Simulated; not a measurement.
Runs of the program on GeSe. The structure is orthorhombic, space group Pnma (No. 62). Conventional cell: a = 10.790 Å, b = 3.820 Å, c = 4.380 Å, α = 90.00°, β = 90.00°, γ = 90.00°. Se (site symmetry m) is surrounded by 3 Ge at 2.54 to 2.58 Å. Ge (site symmetry m) has 3 Se at 2.54 to 2.58 Å as nearest neighbours.

```tsv
task	level	cell	points for each segment of the path	gap on the mesh (eV)	pressure (GPa)	relaxed volume (Å³/atom)	largest force (eV/Å)
relaxation of cell and atoms	RPBE+D3(BJ)	relaxed	-	(a)	0.0	22.85	-
relaxation of cell and atoms	revPBE+D4	relaxed	-	0.43	0.0	(d)	0.01
relaxation of cell and atoms	PBEsol+D4	relaxed	-	-	0.0	21.52	-
band structure	revPBE	as given	10	0.66	(b)	-	0.26
relaxation of cell and atoms	RPBE	relaxed	-	1.62	0.0	36.55	0.01
relaxation of cell and atoms	RPBE+D4	relaxed	-	-	0.0	21.86	0.01
relaxation of cell and atoms	PBEsol	relaxed	-	-	0.0	(c)	-
band structure	RPBE	as given	10	0.67	5.0	-	0.27
```

Alike in all rows: potentials or basis built-in PAW; no spin polarisation; k mesh 3 × 7 × 6; cutoff (eV) 420; smearing fermi-dirac 0.05 eV.

**Question.** Estimate the missing entries.

**Answer.** (a) 0.80; (b) 4.5; (c) 22.04; (d) 21.99.

Caveats: the PAW data sets come from PBE, with cores solved anew for the run's functional, which leaves a small shift of forces and pressure; the plane-wave basis is chosen anew once the cell has moved, so the energies of steps on either side of that aren't comparable (some runs); odd divisions of the mesh miss points on the zone boundary, where band edges often lie, so the gap on the mesh can be too wide (some runs); the volume moved by over 15 % (some runs); this functional lacks dispersion, which binds the layers, so the pressure and a relaxed spacing across them are unreliable, and here the layers came unbound (some runs); the volume moved by +62 % from the deposited cell, more than functionals usually miss (some runs).

A k mesh can miss the band edges, and the runs leave out spin-orbit coupling on Ge, Se.

Runs at the PBE level aren't shown here.

Time and hardware: 8 timed runs behind this (inputs of 8 atoms) needed 23 s to 5.6 min of wall time each (median 78 s), on 4 threads of Intel Xeon at 2.7 GHz. For example: revPBE band structure, 23 s; RPBE band structure, 24 s; PBEsol cell relaxation, 74 s; revPBE+D4 cell relaxation, 81 s; RPBE+D3(BJ) cell relaxation, 96 s; RPBE cell relaxation, 5.6 min. Launch command: `dft run input.yaml --threads 4 --pin off --max-ram 11264MiB --backend cpu --events-out ev --progress --plain --runs-dir out`. The times give a sense of scale, and aren't a controlled comparison. The hosts were shared, and the program was a development build.
